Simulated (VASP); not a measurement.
A run of VASP 6.6.1 is set up as follows.

The input INCAR:

```
PREC = Accurate
ENCUT = 520
EDIFF = 1E-7
ISMEAR = -1
SIGMA = 0.05
LREAL = False
LASPH = True
NELM = 120
ALGO = Normal
ISIF = 2
LWAVE = False
LCHARG = False
ISPIN = 2
MAGMOM = 7 0 0 0 2
LORBIT = 11
LMAXMIX = 6
GGA = PE
NBANDS = 46
```

File KPOINTS:

```
Automatic mesh
0
Gamma
  9 9 9
```

File POSCAR:

```
EuCoGe3
1.0
   -2.1443181821      2.1443181821      4.9292683347
    2.1443181821     -2.1443181821      4.9292683347
    2.1443181821      2.1443181821     -4.9292683347
Eu Ge Co
1 3 1
Direct
    0.9971267300      0.9971267300      0.0000000000
    0.2506228500      0.7506228500      0.5000000000
    0.7506228500      0.2506228500      0.5000000000
    0.4274112700      0.4274112700      0.0000000000
    0.6573202700      0.6573202700      0.0000000000
```

Potentials or basis: VASP PAW PBE potentials, release 64 (Eu, Ge_d, Co).

The run is started by

```sh
$ cat potpaw_PBE.64/Eu/POTCAR potpaw_PBE.64/Ge_d/POTCAR potpaw_PBE.64/Co/POTCAR > POTCAR
$ mpirun -np 1 vasp_std > vasp.out
```

**Question.** Estimate the pressure.

**Answer.** 1.8 GPa.

**Question.** What does it give for the band gap on the k mesh?

**Answer.** None (metal or under the smearing width).

Stress tensor (GPa, compression positive):
```
1.83 0.00 0.00
0.00 1.83 0.00
0.00 0.00 1.74
```

Caveat: spin-orbit coupling is left out, which moves the levels of the heavy elements; without U or exact exchange the f levels are misplaced, which can close gaps and shift moments and volumes. The state reached can hang on the start; a lower one may exist.

Timing: the PBE single point behind this (5 atoms in its input) took 20 min (wall time) on one MPI rank of Intel Xeon 6975P-C (Granite Rapids). The host was shared, so the time is rough.
